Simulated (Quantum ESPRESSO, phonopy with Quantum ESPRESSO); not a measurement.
# BAs (F-43m): a volume series of phonon spectra, part 7 of 9

Aim: how the vibrations of BAs shift with volume, and the expansion that follows.

Measurements to reproduce:
- volume expansion coefficient 11.55 1e-6/K near room temperature (given in “Basic Physical Properties of Cubic Boron Arsenide (three times its linear coefficient)”, 2019, arxiv:1911.11281)
- volume expansion coefficient 10.8 1e-6/K near room temperature (given in “Thermal expansion coefficients of high thermal conducting BAs and BP materials (three times its linear coefficient)”, 2019, arxiv:1906.04101)

Quantum ESPRESSO 7.5; DFT LDA, scalar-relativistic, plane waves, GBRV ultrasoft pseudopotentials.

So far. Step 13 (Ground state at this cell, V/V0 0.985): The run ends at a pressure of 2.29 GPa. Step 14 (Zone-centre response): The Born charges sum to zero within 0.0043 e; the rest is removed before use. Acoustic frequencies in this log differ from zero by the error of the sum rule, which ph.x does not impose.

### 15. A displaced supercell

One atom (for the harmonic constants) or a pair of atoms (for the cubic ones) is moved by a few hundredths of an ångström; the forces on all atoms give a column of force constants. The threshold is tight because the forces are small.

System of this step: BAs. The cell holds 54 atoms: 27 B and 27 As. Cell: a = 10.022 Å, b = 10.022 Å, c = 10.022 Å, α = 60.0°, β = 60.0°, γ = 60.0°. It derives from BAs, repeated 3×3×3.

The input, disp-00001.in:

```
&CONTROL
  calculation = 'scf'
  prefix      = 'x'
  outdir      = './tmp'
  pseudo_dir  = './pseudo'
  tprnfor     = .true.
  disk_io     = 'none'
/
&SYSTEM
  ibrav       = 0
  nat         = 54
  ntyp        = 2
  ecutwfc     = 40.0
  ecutrho     = 240.0
  occupations = 'fixed'
  nbnd        = 110
/
&ELECTRONS
  conv_thr         = 1.0d-11
  mixing_beta      = 0.7
  electron_maxstep = 100
/
ATOMIC_SPECIES
 B      10.8100  B.upf
 As     74.9216  As.upf
CELL_PARAMETERS angstrom
     0.000000000    7.086334896    7.086334896
     7.086334896    0.000000000    7.086334896
     7.086334896    7.086334896    0.000000000
ATOMIC_POSITIONS crystal
 B      0.001995691   0.000000000   0.000000000
 B      0.333333333   0.000000000   0.000000000
 B      0.666666667   0.000000000   0.000000000
 B      0.000000000   0.333333333   0.000000000
 B      0.333333333   0.333333333   0.000000000
 B      0.666666667   0.333333333   0.000000000
 B      0.000000000   0.666666667   0.000000000
 B      0.333333333   0.666666667   0.000000000
 B      0.666666667   0.666666667   0.000000000
 B      0.000000000   0.000000000   0.333333333
 B      0.333333333   0.000000000   0.333333333
 B      0.666666667   0.000000000   0.333333333
 B      0.000000000   0.333333333   0.333333333
 B      0.333333333   0.333333333   0.333333333
 B      0.666666667   0.333333333   0.333333333
 B      0.000000000   0.666666667   0.333333333
 B      0.333333333   0.666666667   0.333333333
 B      0.666666667   0.666666667   0.333333333
 B      0.000000000   0.000000000   0.666666667
 B      0.333333333   0.000000000   0.666666667
 B      0.666666667   0.000000000   0.666666667
 B      0.000000000   0.333333333   0.666666667
 B      0.333333333   0.333333333   0.666666667
 B      0.666666667   0.333333333   0.666666667
 B      0.000000000   0.666666667   0.666666667
 B      0.333333333   0.666666667   0.666666667
 B      0.666666667   0.666666667   0.666666667
 As     0.083333333   0.083333333   0.083333333
 As     0.416666667   0.083333333   0.083333333
 As     0.750000000   0.083333333   0.083333333
 As     0.083333333   0.416666667   0.083333333
 As     0.416666667   0.416666667   0.083333333
 As     0.750000000   0.416666667   0.083333333
 As     0.083333333   0.750000000   0.083333333
 As     0.416666667   0.750000000   0.083333333
 As     0.750000000   0.750000000   0.083333333
 As     0.083333333   0.083333333   0.416666667
 As     0.416666667   0.083333333   0.416666667
 As     0.750000000   0.083333333   0.416666667
 As     0.083333333   0.416666667   0.416666667
 As     0.416666667   0.416666667   0.416666667
 As     0.750000000   0.416666667   0.416666667
 As     0.083333333   0.750000000   0.416666667
 As     0.416666667   0.750000000   0.416666667
 As     0.750000000   0.750000000   0.416666667
 As     0.083333333   0.083333333   0.750000000
 As     0.416666667   0.083333333   0.750000000
 As     0.750000000   0.083333333   0.750000000
 As     0.083333333   0.416666667   0.750000000
 As     0.416666667   0.416666667   0.750000000
 As     0.750000000   0.416666667   0.750000000
 As     0.083333333   0.750000000   0.750000000
 As     0.416666667   0.750000000   0.750000000
 As     0.750000000   0.750000000   0.750000000
K_POINTS automatic
 3 3 3 0 0 0
```

The run is started by

```bash
OMP_NUM_THREADS=1 mpirun -n 4 pw.x -nk 4 -in disp-00001.in > disp-00001.out
```

Log:

```text
[banner, memory and clock lines left out]
Program PWSCF v.7.5

     Message from routine setup:
     using ibrav=0 with symmetry is DISCOURAGED, use correct ibrav instead

     G-vector sticks info

     bravais-lattice index     =            0
     lattice parameter (alat)  =      18.9381  a.u.
     unit-cell volume          =    4802.7681 (a.u.)^3
     number of atoms/cell      =           54
     number of atomic types    =            2
     number of electrons       =       216.00
[...]
atom    1 type  1   force =    -0.00037758   -0.00986437   -0.00986437
     atom    2 type  1   force =     0.00023453    0.00032958    0.00032958
     atom    3 type  1   force =    -0.00023090    0.00031406    0.00031406
[...]
atom   53 type  2   force =     0.00008453   -0.00001482   -0.00001482
     atom   54 type  2   force =     0.00000003   -0.00002413   -0.00002413

     Total force =     0.016519     Total SCF correction =     0.000001
     Message from routine punch:
     Nothing written, as per user request (disk_io='none')
[key lines of the parts left out:]
!    total energy              =   -1247.18429472 Ry
convergence has been achieved in  17 iterations
```

It took 11 min on 4 MPI ranks of Arm Neoverse V2, shared host; 44 min of CPU time.

### 16. Lattice dynamics at this volume, V/V0 0.985

This step: DFT LDA, scalar-relativistic, plane waves, GBRV ultrasoft pseudopotentials (phonopy with Quantum ESPRESSO 4.10.0 / 7.5).

Elapsed: 12 min, on 8 threads.

No mode is imaginary beyond numerical noise along the path. The highest zone-centre mode (no LO–TO term) moved by +1.6 % for a volume change of -1.5 %.

The time given is that of the 2 pw.x runs on displaced cells behind this step.

### 17. Ground state at this cell, V/V0 1.03

A tight ground state at this cell gives the energy of this member; its pressure is the stress at this cutoff, which can carry an offset from the finite basis.

This step: DFT LDA, scalar-relativistic, plane waves, GBRV ultrasoft pseudopotentials (Quantum ESPRESSO 7.5).

System of this step: BAs. It takes space group F-43m (No. 216, cubic). Conventional cell: a = 4.795 Å, b = 4.795 Å, c = 4.795 Å, α = 90.00°, β = 90.00°, γ = 90.00°. B has 4 As at 2.08 Å nearest. As has 4 B at 2.08 Å nearest. Farther neighbours are not listed.

The input, scf.in:

```
&CONTROL
  calculation = 'scf'
  prefix      = 'x'
  outdir      = './tmp'
  pseudo_dir  = './pseudo'
  tprnfor     = .true.
  tstress     = .true.
/
&SYSTEM
  ibrav       = 0
  nat         = 2
  ntyp        = 2
  ecutwfc     = 40.0
  ecutrho     = 240.0
  occupations = 'fixed'
  nbnd        = 6
/
&ELECTRONS
  conv_thr         = 1.0d-12
  mixing_beta      = 0.7
  electron_maxstep = 100
/
ATOMIC_SPECIES
 B      10.8100  B.upf
 As     74.9216  As.upf
CELL_PARAMETERS angstrom
     0.000000000    2.397548583    2.397548583
     2.397548583    0.000000000    2.397548583
     2.397548583    2.397548583    0.000000000
ATOMIC_POSITIONS crystal
 B      0.000000000   0.000000000   0.000000000
 As     0.250000000   0.250000000   0.250000000
K_POINTS automatic
 12 12 12 0 0 0
```

The run is started by

```bash
OMP_NUM_THREADS=1 mpirun -n 8 pw.x -nk 8 -in scf.in > scf.out
```

Log:

```text
[banner, memory and clock lines left out]
Program PWSCF v.7.5

     Message from routine setup:
     using ibrav=0 with symmetry is DISCOURAGED, use correct ibrav instead

     G-vector sticks info

     bravais-lattice index     =            0
     lattice parameter (alat)  =       6.4074  a.u.
     unit-cell volume          =     186.0068 (a.u.)^3
     number of atoms/cell      =            2
     number of atomic types    =            2
     number of electrons       =         8.00
[...]
atom    2 type  2   force =     0.00000000    0.00000000    0.00000000

     Total force =     0.000000     Total SCF correction =     0.000000

     Computing stress (Cartesian axis) and pressure

          total   stress  (Ry/bohr**3)                   (kbar)     P=      -41.03
[...]
-0.00000000  -0.00027891  -0.00000000           -0.00      -41.03       -0.00
  -0.00000000  -0.00000000  -0.00027891           -0.00       -0.00      -41.03

     XML data file, charge density, pseudopotentials, collected wavefunctions
[key lines of the parts left out:]
!    total energy              =     -46.19156484 Ry
convergence has been achieved in  14 iterations
```

Elapsed: 1.8 s, on 8 MPI ranks; 14 s of CPU time.

The run ends at a pressure of -4.10 GPa.

### 18. Born charges and dielectric tensor

In a polar crystal the Born charges and ε∞ give the long-range dipole term that a finite supercell misses. They are those of this k-mesh and were not tested on a denser one; where the gap is small they converge slowly, and the LO modes with them.

The input, ph.in:

```
phonons
&INPUTPH
  prefix = 'x'
  outdir = './tmp'
  fildyn = 'x.dyn'
  tr2_ph = 1.0d-18
  epsil  = .true.
/
0.000000000 0.000000000 0.000000000
```

scf.in is that of step 17.

The run is started by

```bash
OMP_NUM_THREADS=1 mpirun -n 8 ph.x -nk 8 -in ph.in > ph.out
```

Log:

```text
[banner, memory and clock lines left out]
Program PHONON v.7.5

     ./tmp/x.save/

     IMPORTANT: XC functional enforced from input :
     Exchange-correlation= PZ
                           (   1   1   0   0   0   0   0)
     Any further DFT definition will be discarded
     Please, verify this is what you really want

     G-vector sticks info

     Reading collected, re-writing distributed wavefunctions in ./tmp/

     Number and degeneracy of irreps per q-point
       N         xq(1)         xq(2)         xq(3)   N irreps
[...]
freq (    1) =      -0.258757 [THz] =      -8.631201 [cm-1]
     freq (    2) =      -0.258757 [THz] =      -8.631201 [cm-1]
     freq (    3) =      -0.258757 [THz] =      -8.631201 [cm-1]
     freq (    4) =      20.409462 [THz] =     680.786377 [cm-1]
     freq (    5) =      20.409462 [THz] =     680.786377 [cm-1]
     freq (    6) =      20.409462 [THz] =     680.786377 [cm-1]
 **************************************************************************

     Mode symmetry, T_d (-43m)  point group:

     freq (   1-   3) =         -8.6  [cm-1]   --> T_2  G_15 P_4   I+R
     freq (   4-   6) =        680.8  [cm-1]   --> T_2  G_15 P_4   I+R
```

Wall time 14 s (8 MPI ranks); 1.8 min of CPU time.

ε∞:

```
9.83 0.00 0.00
0.00 9.83 0.00
0.00 0.00 9.83
```

The Born charges sum to zero within 0.0047 e; the rest is removed before use. Acoustic frequencies in this log differ from zero by the error of the sum rule, which ph.x does not impose.

### 19. A displaced supercell

One atom (for the harmonic constants) or a pair of atoms (for the cubic ones) is moved by a few hundredths of an ångström; the forces on all atoms give a column of force constants. The threshold is tight because the forces are small.

System of this step: BAs. The cell holds 54 atoms: 27 B and 27 As. Cell: a = 10.172 Å, b = 10.172 Å, c = 10.172 Å, α = 60.0°, β = 60.0°, γ = 60.0°. It derives from BAs, repeated 3×3×3.

disp-00001.in, as its differences from that of step 15:

```diff
@@ -26,7 +26,7 @@
 CELL_PARAMETERS angstrom
-     0.000000000    7.086334896    7.086334896
-     7.086334896    0.000000000    7.086334896
-     7.086334896    7.086334896    0.000000000
+     0.000000000    7.192645749    7.192645749
+     7.192645749    0.000000000    7.192645749
+     7.192645749    7.192645749    0.000000000
 ATOMIC_POSITIONS crystal
- B      0.001995691   0.000000000   0.000000000
+ B      0.001966194   0.000000000   0.000000000
  B      0.333333333   0.000000000   0.000000000
```

The run is started by

```bash
OMP_NUM_THREADS=1 mpirun -n 4 pw.x -nk 4 -in disp-00001.in > disp-00001.out
```

Log:

```text
[banner, memory and clock lines left out]
Program PWSCF v.7.5

     Message from routine setup:
     using ibrav=0 with symmetry is DISCOURAGED, use correct ibrav instead

     G-vector sticks info

     bravais-lattice index     =            0
     lattice parameter (alat)  =      19.2222  a.u.
     unit-cell volume          =    5022.1839 (a.u.)^3
     number of atoms/cell      =           54
     number of atomic types    =            2
     number of electrons       =       216.00
[...]
atom    1 type  1   force =    -0.00033086   -0.00884347   -0.00884347
     atom    2 type  1   force =     0.00020966    0.00028512    0.00028512
     atom    3 type  1   force =    -0.00020545    0.00027105    0.00027105
[...]
atom   53 type  2   force =     0.00007692   -0.00001044   -0.00001044
     atom   54 type  2   force =     0.00000006   -0.00002361   -0.00002361

     Total force =     0.014724     Total SCF correction =     0.000003
     Message from routine punch:
     Nothing written, as per user request (disk_io='none')
[key lines of the parts left out:]
!    total energy              =   -1247.17009510 Ry
convergence has been achieved in  17 iterations
```

It took 12 min on 4 MPI ranks.

### 20. Lattice dynamics at this volume, V/V0 1.03

This step: DFT LDA, scalar-relativistic, plane waves, GBRV ultrasoft pseudopotentials (phonopy with Quantum ESPRESSO 4.10.0 / 7.5).

Wall time 12 min (8 threads).

Phonopy, LO-TO term from ph.x's tensors. The phonon branches at the labelled points (cm⁻¹):

```
    point  branch 1  branch 2  branch 3  branch 4  branch 5  branch 6
        Γ         0         0         0       681       681       684
  halfway       148       148       225       647       647       703
        X       188       188       310       601       601       713
  halfway       188       206       302       602       605       708
        U       185       239       282       606       615       697
jump to K       185       239       282       606       615       697
  halfway       132       167       230       653       659       687
        Γ         0         0         0       681       681       684
  halfway       109       109       217       665       665       688
        L       138       138       300       650       650       685
  halfway       173       211       284       623       636       687
        W       210       247       265       600       622       690
  halfway       200       210       295       600       610       703
        X       188       188       310       601       601       713
```

The phonon branches as a text plot (rows in cm⁻¹):

```
    698 |********************************************************
    668 |*****                  ****************
    639 |     ****         ******               *********
    609 |         **********                          ***********
    579 |
    549 |
    520 |
    490 |
    460 |
    431 |
    401 |
    371 |
    342 |
    312 |          ******                        ***          ***
    282 |         *      **                    **   *****  ***
    252 |       **        ******             **         ****
    223 |     **        **  **  *           *         **  ****
    193 |    *    **********  ** **                  * ***  *****
    163 |       **          *****          *        ***
    134 |  *****                *****    **  *******
    104 |                        ****       *
     74 | ***                      ***  ****
     45 | *                          *  *
     15 |*                            **
         Γ           X  U|K            Γ         L        W     X
```

No mode is imaginary beyond numerical noise along the path. The highest zone-centre mode (no LO–TO term) moved by -3.0 % for a volume change of +3.0 %.

The time given is that of the 2 pw.x runs on displaced cells behind this step.

### 21. Self-consistent run, V/V0 0.97

A tight ground state at this cell gives the energy of this member; its pressure is the stress at this cutoff, which can carry an offset from the finite basis.

This step: DFT LDA, scalar-relativistic, plane waves, GBRV ultrasoft pseudopotentials (Quantum ESPRESSO 7.5).

System of this step: BAs. The structure is cubic, space group F-43m (No. 216). The conventional cell has a = 4.700 Å, b = 4.700 Å, c = 4.700 Å, α = 90.00°, β = 90.00°, γ = 90.00°. Nearest to B lie 4 As at 2.04 Å. As has 4 B at 2.04 Å nearest. Farther neighbours are not listed.

scf.in, as its differences from that of step 18:

```diff
@@ -26,5 +26,5 @@
 CELL_PARAMETERS angstrom
-     0.000000000    2.397548583    2.397548583
-     2.397548583    0.000000000    2.397548583
-     2.397548583    2.397548583    0.000000000
+     0.000000000    2.350059832    2.350059832
+     2.350059832    0.000000000    2.350059832
+     2.350059832    2.350059832    0.000000000
 ATOMIC_POSITIONS crystal
```

The run is started by

```bash
OMP_NUM_THREADS=1 mpirun -n 8 pw.x -nk 8 -in scf.in > scf.out
```

Log:

```text
[banner, memory and clock lines left out]
Program PWSCF v.7.5

     Message from routine setup:
     using ibrav=0 with symmetry is DISCOURAGED, use correct ibrav instead

     G-vector sticks info

     bravais-lattice index     =            0
     lattice parameter (alat)  =       6.2805  a.u.
     unit-cell volume          =     175.1715 (a.u.)^3
     number of atoms/cell      =            2
     number of atomic types    =            2
     number of electrons       =         8.00
[...]
atom    2 type  2   force =     0.00000000   -0.00000000    0.00000000

     Total force =     0.000000     Total SCF correction =     0.000000

     Computing stress (Cartesian axis) and pressure

          total   stress  (Ry/bohr**3)                   (kbar)     P=       47.71
[...]
0.00000000   0.00032432   0.00000000            0.00       47.71        0.00
   0.00000000   0.00000000   0.00032432            0.00        0.00       47.71

     XML data file, charge density, pseudopotentials, collected wavefunctions
[key lines of the parts left out:]
!    total energy              =     -46.19142865 Ry
convergence has been achieved in  18 iterations
```

Elapsed: 1.9 s, on 8 MPI ranks; 15 s of CPU time.

The run ends at a pressure of 4.77 GPa.

### 22. Born charges and dielectric tensor

In a polar crystal the Born charges and ε∞ give the long-range dipole term that a finite supercell misses. They are those of this k-mesh and were not tested on a denser one; where the gap is small they converge slowly, and the LO modes with them.

ph.in is that of step 18.

scf.in is that of step 21.

The run is started by

```bash
OMP_NUM_THREADS=1 mpirun -n 8 ph.x -nk 8 -in ph.in > ph.out
```

Log:

```text
[banner, memory and clock lines left out]
Program PHONON v.7.5

     ./tmp/x.save/

     IMPORTANT: XC functional enforced from input :
     Exchange-correlation= PZ
                           (   1   1   0   0   0   0   0)
     Any further DFT definition will be discarded
     Please, verify this is what you really want

     G-vector sticks info

     Reading collected, re-writing distributed wavefunctions in ./tmp/

     Number and degeneracy of irreps per q-point
       N         xq(1)         xq(2)         xq(3)   N irreps
[...]
freq (    1) =      -0.167493 [THz] =      -5.586968 [cm-1]
     freq (    2) =      -0.167493 [THz] =      -5.586968 [cm-1]
     freq (    3) =      -0.167493 [THz] =      -5.586968 [cm-1]
     freq (    4) =      21.701062 [THz] =     723.869501 [cm-1]
     freq (    5) =      21.701062 [THz] =     723.869501 [cm-1]
     freq (    6) =      21.701062 [THz] =     723.869501 [cm-1]
 **************************************************************************

     Mode symmetry, T_d (-43m)  point group:

     freq (   1-   3) =         -5.6  [cm-1]   --> T_2  G_15 P_4   I+R
     freq (   4-   6) =        723.9  [cm-1]   --> T_2  G_15 P_4   I+R
```

Wall time 13 s (8 MPI ranks).

ε∞:

```
9.59 0.00 0.00
0.00 9.59 0.00
0.00 0.00 9.59
```

The Born charges sum to zero within 0.0041 e; the rest is removed before use. Acoustic frequencies in this log differ from zero by the error of the sum rule, which ph.x does not impose.

[end of part 7 of 9]

[Logs are printed without paths, hosts, clocks, repeated set-up lines and the standing remarks that a program may print on its own settings, such as how far it seeks lower states.]

[Hosts, paths, dates, database ids (printed as entryN), source tags and the programs' standing remarks are cut or masked in the printed files.]

[A step with changed settings may run another functional than the one named; its input shows which.]

[Of the runs on displaced cells, only some may be shown.]
